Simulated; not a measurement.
MnAu under changes of volume

One of the cells (16.503 Å³/atom); the others are scaled copies at fixed shape and fractional positions:

```
Au Mn
1.0
     3.20776    0.00000    0.00000
     0.00000    3.20776    0.00000
     0.00000    0.00000    3.20776
Au Mn
1 1
Direct
  0.00000 0.00000 0.00000
  0.50000 0.50000 0.50000
```

The cell comes from a database or a generator and needn't be the stable form of this composition.

| Quantity | Value |
| --- | --- |
| Program | unnamed code |
| Functional | LDA |
| Potentials or basis | all-electron LAPW, scalar-relativistic |
| Cutoff | 252 eV (chosen from the basis error) |
| Basis error allowed | 0.001 eV/atom |
| k mesh | 8 × 8 × 8 |
| Occupations | fermi-dirac, width 0.05 eV |
| Spin | collinear spin, ferromagnetic start |
| Starting moments | [0.0, 4.0] μB |

```tsv
volume (Å³/atom)	energy over the lowest point (meV/atom)	pressure (GPa)	moment (μB per cell)
15.513	0.00	-4.9	3.85
15.843	13.23	-7.7	3.87
16.173	31.56	-9.9	3.91
16.503	54.02	-11.7	3.96
16.834	79.74	-13.2	4.02
17.164	107.99	-14.4	4.08
17.494	?	?	?
```

Q: What does the run at 17.494 Å³/atom give?

A: Energy over the lowest point 138.75 meV/atom; pressure -15.6 GPa; moment 4.13 μB per cell.

Worked out: A Birch-Murnaghan fit of order 3 (a polynomial in V^(-2/3)) to the other rows has no minimum within the range. It gives 138.12 meV/atom at 17.494 Å³/atom, against the run's 138.75, and -dE/dV = -15.0 GPa, against -15.6. A parabola through the other rows of the moment, of slope 0.249 μB per Å³/atom there, extrapolates to 4.16 μB, against the run's 4.13.

Energies are extrapolated to zero smearing.

Timing: 7 timed runs behind this (LDA single point; inputs of 2 atoms) took 17 to 54 s of wall time each (median 18 s), on 2 threads of Arm Neoverse V1. Launch command: `dft run input.yaml --threads 2 --pin off --max-ram 6144MiB --backend cpu --events-out ev --progress --plain --runs-dir out`. The hosts were shared with other jobs. The program was a development build.
